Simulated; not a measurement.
CuCl2: the effect of functional

CuCl2:

```
Cu Cl
1.0
    -2.29908    2.29908    6.99445
     2.29908   -2.29908    6.99445
     2.29908    2.29908   -6.99445
Cu Cl
1 2
Direct
  0.00000 0.00000 0.00000
  0.00000 0.50000 0.50000
  0.50000 0.00000 0.50000
```

Measurements of this composition are mostly on another form, of space group No. 12.

The cell isn't the ideal one: volume scaled by 1.06.

Alike in all runs:

* Program: an electronic-structure code
* Task: single point
* Potentials or basis: built-in PAW
* k mesh: 8 × 8 × 8
* Occupations: fermi-dirac, width 0.05 eV
* Spin: no spin polarisation

```tsv
functional	cutoff	pressure (GPa)
LDA	420 eV (not typed: the program's choice for these potentials)	?
PBEsol	420 eV (not typed: the program's choice for these potentials)	-1.9
r2SCAN	500 eV (not typed: the program's choice for these potentials)	-1.4
```

**Question.** What does the run with functional LDA give?

**Answer.** Pressure -2.8 GPa.

Caveats: an odd number of electrons without spin polarisation forces a metal; a magnetic or distorted state may lie lower; the run has no spin polarisation; the PAW data sets come from PBE, with cores solved anew for the run's functional, which leaves a small shift of forces and pressure.

Runs at the PBE level aren't shown here.

Wall times with 3 atoms in the input: PBEsol single point, 8 s; LDA single point, 12 s; r2SCAN single point, 30 s. They ran on one thread of Intel Xeon at 2.3 GHz. The times give a sense of scale, and aren't a controlled comparison. The hosts were shared, so the times are rough. The program was a development build.
